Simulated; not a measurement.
YOF: how the energy converges with the cutoff

YOF, P1, a = 3.753 Å, b = 3.772 Å, c = 5.593 Å, α, β, γ = 89.6°, 91.5°, 91.3°. The program: PBE, PAW, cutoff varied, Γ-centred 6×6×4 mesh on 6 atoms, Gaussian smearing 0.02 eV; no spin polarisation. Single points at one geometry with displaced atoms, the cutoff alone changed; ΔE is the energy at zero smearing over the run at 600 eV. The runs up to 350 eV lie under the cutoff recommended for these PAW datasets.

| cutoff (eV) | ΔE (meV/atom) |
| --- | --- |
| 200 | 5785.56 |
| 250 | 1569.66 |
| 300 | 365.92 |
| 350 | 68.56 |
| 420 | ? |

Problem. Assume ΔE falls exponentially with the cutoff, fit y = ln ΔE against x, the cutoff in eV, to the other rows, and predict the missing value.

Solution. y = 8.663, 7.359, 5.902, 4.228. Means x = 275.0, y = 6.5380; Σ(Δx)² = 12500, ΣΔxΔy = -369.1; the slope is their ratio. y = 14.66 − 0.02952 x, a factor of ten per 78 eV. At 420 eV this gives ΔE = 9.60 meV/atom. The run gave 3.63, a ratio of 2.64. Between neighbouring rows the decay runs from a factor of ten per 55 eV to one per 88 eV, so one exponential is only a rough guide.

Cost: 6 runs of about 1.3 core-minutes in all, on Intel Xeon Processor @ 2.70GHz (shared hosts).